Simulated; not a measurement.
GdGa₂

```
Gd Ga
1.0
     4.22300    0.00000    0.00000
    -2.11150    3.65723    0.00000
     0.00000    0.00000    4.13700
Gd Ga
1 2
Direct
  0.00000 0.00000 0.00000
  0.33333 0.66667 0.50000
  0.66667 0.33333 0.50000
```

Atom numbers follow the list: Gd1, Ga2, Ga3.

Conventional cell: a = 4.223 Å, b = 4.223 Å, c = 4.137 Å, α = 90.00°, β = 90.00°, γ = 120.00°. Around Gd (atom 1) lie 12 Ga at 3.20 Å. Ga (atom 2) has 3 Ga at 2.44 Å as nearest neighbours.

The cell is COD entry 1522685, as deposited and not checked against the literature; nothing was relaxed.

Where the f shell is localised, expect the real compound to differ from this run without U.

The magnetic state is the one reached from the start moments; no search over orders was made, so it needn't be the ground state.

No spin–orbit coupling, which matters for the heavy atoms here.

Levels of theory: DFT, PBE, all-electron LAPW, scalar-relativistic; DFT, PBE, PAW with the program's default frozen-core files, scalar-relativistic.

For LAPW: a Γ-centred 10×10×9 k mesh, Fermi–Dirac smearing of 0.05 eV, basis error target 0.5 meV/atom, spin-polarised from start moments Gd1 7 μB. PAW takes a cutoff of 420 eV at this cell. The runs share mesh, smearing and spin set-up. Values come from LAPW unless marked.

| Item | Value |
| --- | --- |
| Pressure at this cell | 1.26 GPa |
| Band gap | none: bands cross the Fermi level, a metal |
| Stress xx, yy, zz (compression positive) | 1.35, 1.35, 1.10 GPa |
| Moment of the cell | 7.15 μB |
| Moments in the spheres | Gd1 7.00, Ga2 -0.02 μB |
| Density of states at the Fermi level (0.2 eV bin) | 1.43 states/eV per cell |
| Löwdin charges (with 0.03 e of the cell spilling out of the atomic basis, so their sizes and signs hang on that basis) | Gd1 0.63, Ga2 -0.30 e |
| Bader charges (from the PAW run) | Gd1 +1.38, Ga2 -0.69 e |
| Volume per atom | 21.30 Å³ |

Cost: of two timed runs behind this (inputs of 3 atoms), the shorter took 28 s of wall time and the longer 1.8 min, on one thread (processor not recorded). The program was a development build.
